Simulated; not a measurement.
## BeNi: strain energy, fitted

BeNi, Pm-3m, a = 2.583 Å. The structure is a Materials Project entry; whether it is the stable form wasn't checked. The program: PBEsol, PAW, 420 eV, Γ-centred 16×16×16 mesh on 2 atoms, Gaussian smearing 0.10 eV; no spin polarisation. Series: equal strain along all axes, cell held, atoms fixed by symmetry; x is the strain in per cent. y is the free energy over the unstrained cell, V0 = 8.619 Å³/atom.

| x (%) | y (meV/atom) |
| --- | --- |
| -6.0 | ? |
| -4.0 | 87.24 |
| -2.0 | 20.42 |
| 0.0 | 0.00 |
| 2.0 | 17.96 |
| 4.0 | 67.55 |
| 6.0 | 143.09 |

Question: Fit y = c2 x² + c3 x³ to the other rows, turn c2 into a modulus, and predict the missing energy.

Answer: Least squares on the rows shown. y = 4.8515 x² − 0.14729 x³. In eV per unit strain² c2 is 48.52; the stiffness is B for this strain (E = 9/2 B V0 ε², shape held): 2 × 48.52 × 160.2 / (9 × 8.619) = 200 GPa. At x = -6.0 the fit asked for gives 206.47 meV/atom. The run gave 209.99 meV/atom, so the fit is 3.52 meV/atom too low, 1.7 % of the span of the series, against an rms of 0.35 meV/atom on the fitted rows. The row lies outside the fitted range. With a term in x⁴ added, a fit to the same known rows predicts 209.56 meV/atom, so most of the miss is curvature that the known rows already hold.

Cost: 7 of the runs behind this (PBEsol single point; inputs of 2 atoms) needed 1.1 to 2 s of wall time each (median 1.2 s), on one thread (processor not recorded). The program was a development build.
